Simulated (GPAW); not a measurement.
Input of a GPAW 26.7.0 run:

File run.py:

```python
from ase import Atoms
from ase.dft.bandgap import bandgap
from ase.io import write
from gpaw import GPAW, PW
from gpaw.response.df import DielectricFunction

atoms = Atoms(['Pt', 'Sn', 'Sn'],
              cell=[[0.0, 3.2125, 3.2125],
                    [3.2125, 0.0, 3.2125],
                    [3.2125, 3.2125, 0.0]],
              scaled_positions=[[0.0, 0.0, 0.0],
                                [0.75, 0.75, 0.75],
                                [0.25, 0.25, 0.25]],
              pbc=True)

calc = GPAW(mode=PW(400),
            xc='RPBE',
            kpts={'size': (6, 6, 6), 'gamma': True},
            occupations={'name': 'fermi-dirac', 'width': 0.05},
            nbands=36,
            convergence={'density': 1e-06},
            maxiter=150,
            txt='gpaw.txt')
atoms.calc = calc
energy = atoms.get_potential_energy()
calc.write('gs.gpw')
write('result.traj', atoms)
print(f'Energy: {energy:.6f} eV')
print('Fermi level:', round(calc.get_fermi_level(), 4), 'eV')
print(f'Gap: {bandgap(calc)[0]:.4f} eV, direct: {bandgap(calc, direct=True)[0]:.4f} eV')

dense = calc.fixed_density(kpts={'size': (14, 14, 14), 'gamma': True},
                           nbands=58, convergence={'bands': 52, 'eigenstates': 1e-7},
                           update_fermi_level=True, txt='dense.txt')
dense.write('dense.gpw', mode='all')

df = DielectricFunction('dense.gpw', frequencies={'type': 'nonlinear', 'domega0': 0.05, 'omega2': 10},
                        eta=0.1, ecut=50, nbands=52, rate='eta', txt='df.txt')
for direction in ['x']:
    df.get_dielectric_function(xc='RPA', direction=direction, filename=f'df_{direction}.csv')
```

Potentials or basis: the program's PAW data sets (release 1.2.1) made for this functional, pw.

Launch:

```console
$ OMP_NUM_THREADS=1 python run.py
```

Q: What does it give for the band gap on the k mesh?

A: None (metal or under the smearing width).

Dielectric function (mean over the directions given):
| energy (eV) | real part | imaginary part |
| --- | --- | --- |
| 0.41 | -145.16 | 135.03 |
| 1.26 | -3.66 | 27.08 |
| 2.30 | -0.44 | 23.59 |
| 3.30 | -7.39 | 10.66 |
| 4.30 | -2.14 | 6.94 |
| 5.31 | -1.57 | 8.35 |
| 6.31 | -4.37 | 4.81 |
| 7.12 | -3.29 | 3.51 |
| 8.16 | -2.80 | 2.64 |
| 9.18 | -1.84 | 1.63 |
| 10.16 | -1.44 | 1.37 |
| 11.20 | -1.10 | 0.97 |
| 12.19 | -0.73 | 0.72 |
| 13.00 | -0.44 | 0.69 |
| 14.10 | -0.27 | 0.64 |
| 15.13 | -0.17 | 0.54 |
| 16.21 | -0.05 | 0.41 |
| 17.36 | 0.10 | 0.35 |
| 18.58 | 0.24 | 0.29 |
| 19.87 | 0.39 | 0.23 |

Caveat: the intraband term hangs on this k mesh; the long-wavelength limit can be off by several per cent where d states take part; independent-particle spectra lack excitons. The run has no spin-orbit coupling, so splittings on Pt are missing.

Time and hardware: the GPAW run behind this (3 atoms in its input) took 3.7 min of wall time on one thread of Arm Neoverse V2. The host was shared with other jobs.
